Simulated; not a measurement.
# Structure relaxation of Na₃Hg₂

These are results of an electronic-structure code, DFT PBE, scalar-relativistic, plane waves, PAW, not measurements. Cutoff 420 eV, Γ-centred k mesh, Gaussian smearing, no spin polarisation in the final step.

The start is a database structure of Na₃Hg₂, space group P4_2/mnm (No. 136).

```yaml
crystal:
  lattice:
    - [8.37848, 0.00000, 0.00000]
    - [0.00000, 8.37848, 0.00000]
    - [0.00000, 0.00000, 7.77590]
  atoms:
    - { symbol: Na, position: [0.50000, 0.00000, 0.75000] }
    - { symbol: Na, position: [0.50000, 0.00000, 0.25000] }
    - { symbol: Na, position: [0.00000, 0.50000, 0.75000] }
    - { symbol: Na, position: [0.00000, 0.50000, 0.25000] }
    - { symbol: Na, position: [0.86060, 0.86060, 0.00000] }
    - { symbol: Na, position: [0.63940, 0.36060, 0.50000] }
    - { symbol: Na, position: [0.36060, 0.63940, 0.50000] }
    - { symbol: Na, position: [0.13940, 0.13940, 0.00000] }
    - { symbol: Na, position: [0.29489, 0.70511, 0.00000] }
    - { symbol: Na, position: [0.79489, 0.79489, 0.50000] }
    - { symbol: Na, position: [0.20511, 0.20511, 0.50000] }
    - { symbol: Na, position: [0.70511, 0.29489, 0.00000] }
    - { symbol: Hg, position: [0.62661, 0.62661, 0.80861] }
    - { symbol: Hg, position: [0.37339, 0.37339, 0.80861] }
    - { symbol: Hg, position: [0.12661, 0.87339, 0.30861] }
    - { symbol: Hg, position: [0.87339, 0.12661, 0.30861] }
    - { symbol: Hg, position: [0.62661, 0.62661, 0.19139] }
    - { symbol: Hg, position: [0.87339, 0.12661, 0.69139] }
    - { symbol: Hg, position: [0.12661, 0.87339, 0.69139] }
    - { symbol: Hg, position: [0.37339, 0.37339, 0.19139] }
```

Steps on the 6×6×6 mesh (20 atoms). 4 of 5 steps are shown, and the free energy counts from the last. Trial steps that were taken back and renewals of the plane-wave basis can be among the rows.

| step | ΔF (meV/atom) | V (Å³/atom) | P (GPa) | largest force component (eV/Å) |
| --- | --- | --- | --- | --- |
| 1 | 5.5 | 27.29 | 1.11 | 0.077 |
| 2 | 1.2 | 28.12 | 0.43 | 0.018 |
| 3 | 0.2 | 28.79 | 0.05 | 0.004 |
| 5 | 0.0 | 28.88 | -0.01 | 0.001 |

A final relaxation ran on a 6×6×6 mesh. The relaxed crystal, P4_2/mnm (No. 136):

```cif
data_structure
_symmetry_space_group_name_H-M 'P4_2/mnm'
_symmetry_Int_Tables_number 136
_cell_length_a 8.5525
_cell_length_b 8.5525
_cell_length_c 7.8978
_cell_angle_alpha 90.000
_cell_angle_beta 90.000
_cell_angle_gamma 90.000
_cell_volume 577.68
loop_
_atom_site_label
_atom_site_type_symbol
_atom_site_symmetry_multiplicity
_atom_site_Wyckoff_symbol
_atom_site_fract_x
_atom_site_fract_y
_atom_site_fract_z
_atom_site_occupancy
Na1 Na 4 d 0.50000 0.00000 0.75000 1
Na2 Na 4 f 0.85868 0.85868 0.00000 1
Na3 Na 4 g 0.29700 0.70300 0.00000 1
Hg1 Hg 8 j 0.62717 0.62717 0.80667 1
```

```yaml
Volume_per_atom: 28.88 Å³
Density: 5.41 g/cm³
Energy_over_the_elements: -0.23 eV/atom
Gap_on_the_6×6×6_mesh: 0 eV (a metal)
```

Energies over the elements count from the elements' standard structures at the same level, with no empirical corrections.

The final run used a 6×6×6 mesh on its 20-atom cell and 0.10 eV smearing. For metals, differences of a few meV/atom aren't resolved. Spin–orbit coupling is left out.

Symmetry constrained the relaxation, so the result can be a saddle point.

Cost: 2 runs of about 13 core-minutes in all, on Intel Xeon Platinum 8488C (Sapphire Rapids) (shared hosts).